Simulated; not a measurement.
LaP: equation of state with PBEsol

Crystal: LaP.

```
CELL_PARAMETERS angstrom
0.00000 3.01250 3.01250
3.01250 0.00000 3.01250
3.01250 3.01250 0.00000
ATOMIC_POSITIONS crystal
La 0.00000 0.00000 0.00000
P 0.50000 0.50000 0.50000
```

| Quantity | Value |
| --- | --- |
| Program | unnamed code |
| Task | equation of state |
| Functional | PBEsol |
| Potentials or basis | built-in PAW |
| Cutoff | 420 eV |
| Density cutoff | 1680 eV |
| k mesh | 8 × 8 × 8 |
| Occupations | fermi-dirac, width 0.05 eV |
| Spin | no spin polarisation |

The equilibrium volume is 26.71 Å³/atom, the bulk modulus is 77 GPa and the pressure derivative of the bulk modulus is 3.8.

Energy against volume, from the lowest point:
```tsv
volume (Å³/atom)	energy (meV/atom)
25.699	9.75
26.245	1.95
26.792	0.00
27.339	3.34
27.886	11.49
28.432	23.99
28.979	40.44
```

All runs of the series together: 6.8 s on 2 threads of Arm Neoverse V2 (shared host).

Spin-orbit coupling is left out, which matters for the levels of La.
